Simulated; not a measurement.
**BaO: strain energy, fitted**

BaO, Fm-3m, a = 5.574 Å. The program: PBE, PAW, 420 eV, Γ-centred 8×8×6 mesh on 4 atoms, Gaussian smearing 0.02 eV; no spin polarisation. Series: uniaxial strain along c, with a, b and atoms relaxed; x is the strain in per cent. The axes a, b, c are those of the computed cell (3.941, 3.941, 5.574 Å), along [1 1 0], [-1 1 0], [0 0 1] of the cell named above. y is the free energy over the unstrained cell, V0 = 21.648 Å³/atom.

```tsv
x (%)	y (meV/atom)
-3.0	?
-2.0	2.62
-1.0	0.62
0.0	0.00
1.0	0.57
2.0	2.21
3.0	4.77
```

Task: Fit y = c2 x² + c3 x³ to the other rows, turn c2 into a modulus, and predict the missing energy.

Result: Least squares on the rows shown. y = 0.6042 x² − 0.02486 x³. In eV per unit strain² c2 is 6.042; this is Young's modulus along the axis (E = ½ Y V0 ε²): 2 × 6.042 × 160.2 / (21.648) = 89 GPa. At x = -3.0 the fit asked for gives 6.11 meV/atom. The run gave 6.18 meV/atom, so the fit is 0.07 meV/atom too low, a small miss on the scale of the series.

Run times: 14 of the runs behind this (inputs of 4 atoms) took 13 to 60 s of wall time each (median 30 s), on one thread (processor not recorded). Among them: PBE single point, 13 s; PBE cell relaxation (6 runs), 54 to 60 s each. This isn't a like-for-like benchmark. The program was a development build.
